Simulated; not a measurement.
Input, command and steps of a relaxation.

```yaml
crystal:
  lattice:
    - [2.9821452959, 0.0, 0.0]
    - [-1.4910726479, 2.582613584, 0.0]
    - [0.0, 0.0, 2.904967967]
  atoms:
    - { symbol: Nb, position: [0.0, 0.0, 0.5] }
    - { symbol: "N", position: [0.6666666667, 0.3333333333, 0.0] }
basis:
  ecutwfc: 500
kpoints:
  mp_grid: { grid: [18, 18, 14] }
hamiltonian:
  xc: r2scan
scf:
  occupations: { method: gaussian, width: 0.1 }
output:
  forces: true
  stress: true
  eigenvalues: true
relax:
  adjacent_minimum: "off"
  f_tol: 0.01
  max_steps: 30
  cell: { stress_tol: 0.1, fix: [volume] }
```

```bash
dft run input.yaml --threads 1 --pin off --max-ram 2560MiB --backend cpu --events-out ev --progress --plain --runs-dir out
```

Computed with an electronic-structure code, DFT r2SCAN, scalar-relativistic, plane waves, PAW.

The volume is held at 1.03 times that of the relaxed cell.

Of 4 frames 3 are shown, positions in Å and forces in eV/Å; the SCF threshold varies from step to step. Steps run on the plane waves of an earlier cell, with a Pulay correction in the pressure. The basis is chosen afresh for the last frame, the zero of the energies, and at times for earlier ones too; energy and pressure step there, also at an unchanged geometry. The mark taken_back stands on steps that the optimiser undid.

```xyz
2
Lattice="2.9821 0.0000 0.0000 -1.4911 2.5826 0.0000 0.0000 0.0000 2.9050" Properties=species:S:1:pos:R:3:forces:R:3 pbc="T T T" step=1 free_energy_over_end_meV_per_atom=0.06 pressure_GPa=-9.21
Nb    0.0000    0.0000    1.4525    0.0000    0.0000    0.0000
N     1.4911    0.8609    0.0000    0.0000    0.0000    0.0000
2
Lattice="2.9888 0.0000 0.0000 -1.4944 2.5884 0.0000 0.0000 0.0000 2.8920" Properties=species:S:1:pos:R:3:forces:R:3 pbc="T T T" step=2 free_energy_over_end_meV_per_atom=0.30 pressure_GPa=-9.02 taken_back
Nb    0.0000    0.0000    1.4460    0.0000    0.0000    0.0000
N     1.4944    0.8628    0.0000    0.0000    0.0000    0.0000
2
Lattice="2.9842 0.0000 0.0000 -1.4921 2.5844 0.0000 0.0000 0.0000 2.9010" Properties=species:S:1:pos:R:3:forces:R:3 pbc="T T T" step=4 free_energy_over_end_meV_per_atom=0.00 pressure_GPa=-9.16
Nb    0.0000    0.0000    1.4505    0.0000    0.0000    0.0000
N     1.4921    0.8615    0.0000    0.0000    0.0000    0.0000
```

It took 66 s on 1 thread of Intel(R) Xeon(R) Platinum 8488C (Sapphire Rapids), on a shared host, peak memory 0.56 GiB.